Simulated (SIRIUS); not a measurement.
## NbAgO3 under changes of volume

One of the cells (13.032 Å³/atom); the others are scaled copies at fixed shape and fractional positions:

```
Ag Nb O
1.0
     4.02399    0.00000    0.00000
     0.00000    4.02399    0.00000
     0.00000    0.00000    4.02399
Ag Nb O
1 1 3
Direct
  0.50000 0.50000 0.50000
  0.00000 0.00000 0.00000
  0.00000 0.00000 0.50000
  0.00000 0.50000 0.00000
  0.50000 0.00000 0.00000
```

The cell comes from a database or a generator and needn't be the stable form of this composition.

```yaml
Program: SIRIUS 7.12.0
Functional: LDA
Potentials_or_basis: all-electron FP-LAPW
Cutoff: 355 eV
Basis: apw+lo standard
k_mesh: 7 × 7 × 7
Occupations: fermi-dirac, width 0.05 eV
Spin: no spin polarisation
```

| volume (Å³/atom) | energy over the lowest point (meV/atom) | gap on the mesh (eV) |
| --- | --- | --- |
| 12.250 | 0.00 | 1.47 |
| 12.510 | 9.80 | 1.44 |
| 12.771 | 25.94 | 1.41 |
| 13.032 | ? | ? |
| 13.292 | 74.44 | 1.36 |
| 13.553 | 105.74 | 1.33 |
| 13.814 | 140.84 | 1.30 |

What does the run at 13.032 Å³/atom give?

Energy over the lowest point 47.69 meV/atom; gap on the mesh 1.38 eV.

Worked out: A Birch-Murnaghan fit of order 3 (a polynomial in V^(-2/3)) to the other rows has its minimum at 12.03 Å³/atom, just outside them, with B0 = V·E''(V) = 225 GPa and B' = 4.6. It gives 47.76 meV/atom at 13.032 Å³/atom, against the run's 47.69. A straight line through the other rows of the gap, of slope -1.39 eV per unit of ln V, gives 1.38 eV, against the run's 1.38.

Energies are extrapolated to zero smearing.

Caveats: an odd mesh through Γ misses points on the zone boundary, where band edges often lie. Spin-orbit coupling on Ag, Nb is left out.

Run times: 7 timed runs behind this (LDA equation of state; inputs of 5 atoms) needed 6.8 to 8.1 min of wall time each (median 7.4 min), on 2 threads of Arm Neoverse V1. The hosts were shared with other jobs, which can slow a run.
